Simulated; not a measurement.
Runs of the program on SnTe. It takes space group Fm-3m (No. 225, cubic). The conventional cell has a = 6.302 Å, b = 6.302 Å, c = 6.302 Å, α = 90.00°, β = 90.00°, γ = 90.00°. Te (site symmetry m-3m) is surrounded by 6 Sn at 3.15 Å. Sn (site symmetry m-3m) has 6 Te at 3.15 Å as nearest neighbours.

```tsv
task	level	cell	cutoff (eV)	smearing	pressure (GPa)	relaxed volume (Å³/atom)
band structure	r2SCAN	as given	185	fermi-dirac 0.05 eV	1.5	-
relaxation of cell and atoms	BLYP	relaxed	-	fermi-dirac 0.05 eV	0.0	35.89
relaxation of cell and atoms	PBEsol	relaxed	-	fermi-dirac 0.05 eV	0.0	(b)
single point	RPBE	as given	185	gaussian 0.02 eV	3.7	-
relaxation of cell and atoms	revPBE+D4	relaxed	-	fermi-dirac 0.05 eV	0.0	(a)
```

Alike in all rows: potentials or basis all-electron LAPW, scalar-relativistic; no spin polarisation; k mesh 7 × 7 × 7; basis error allowed 0.001 eV/atom.

Problem. Fill in the values left out.

Solution. (a) 31.09; (b) 31.03.

Caveats: the volume moved by +15 % from the deposited cell, more than functionals usually miss (some runs).

Runs at the PBE level aren't shown here.

Time and hardware: 5 timed runs behind this (inputs of 2 atoms) took 3.3 to 18 s of wall time each (median 8.3 s), on one thread of Intel Xeon 6975P-C (Granite Rapids) or Intel Xeon Platinum 8488C (Sapphire Rapids). The hosts were shared, so the times are rough. The program was a development build.
